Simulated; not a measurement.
MgS3:

```
S Mg
1.0
     4.23063    0.00000    0.00000
     0.00000    4.83045    0.00000
     0.00000    0.00000    3.66443
S Mg
3 1
Cartesian
  2.1153 2.4152 2.3992
  0.0000 0.0000 1.2652
  2.1153 0.0000 2.0406
  0.0000 2.4152 0.4025
```

The cell comes from a database or a generator and needn't be the stable form of this composition.

```yaml
Program: an electronic-structure code
Task: relaxation of cell and atoms
Functional: PBEsol
Dispersion: D3(BJ)-ATM
Potentials_or_basis: built-in PAW
Cutoff: "420 eV (not typed: the program's choice for these potentials)"
k_mesh: 6 × 6 × 7
Occupations: fermi-dirac, width 0.05 eV
Spin: no spin polarisation
```

At the start: volume 18.72 Å³/atom.

Where does the relaxation end?

It ends after 7 steps and the volume is 17.58 Å³/atom (-6.1 %); space group Pmm2 (No. 25, to 0.05 Å).

Step by step:
| step | energy change (eV) | largest force (eV/Å) | volume (Å³) |
| --- | --- | --- | --- |
| 1 | 0.0000 | 0.0556 | 74.89 |
| 2 | -0.0489 | 0.1527 | 70.17 |
| 3 | -0.0559 | 0.0351 | 70.35 |
| 4 | -0.0569 | 0.0303 | 70.36 |
| 5 | -0.0570 | 0.0227 | 70.33 |
| 6 | -0.0572 | 0.0088 | 70.32 |
| 7 | -0.0570 | 0.0087 | 70.32 |

Final structure:
```xyz
4
Lattice="4.1683 0.0000 0.0000 0.0000 4.7506 0.0000 0.0000 0.0000 3.5514" Properties=species:S:1:pos:R:3 pbc="T T T"
S     2.0842    2.3753    2.3211
S     0.0000    0.0000    1.2367
S     2.0842    0.0000    2.0074
Mg    0.0000    2.3753    0.3539
```

Caveat: the plane-wave basis is chosen anew once the cell has moved, so the energies of steps on either side of that aren't comparable; the PAW data sets come from PBE, with cores solved anew for the run's functional, which leaves a small shift of forces and pressure.

The run behind this (4 atoms in its input) needed 30 s on 2 threads of Arm Neoverse V2, with a peak memory of 0.4 GiB. Command: `dft run input.yaml --threads 2 --pin off --max-ram 5632MiB --backend cpu --events-out ev --progress --plain --runs-dir out`. The host was shared with other jobs. The program was a development build.
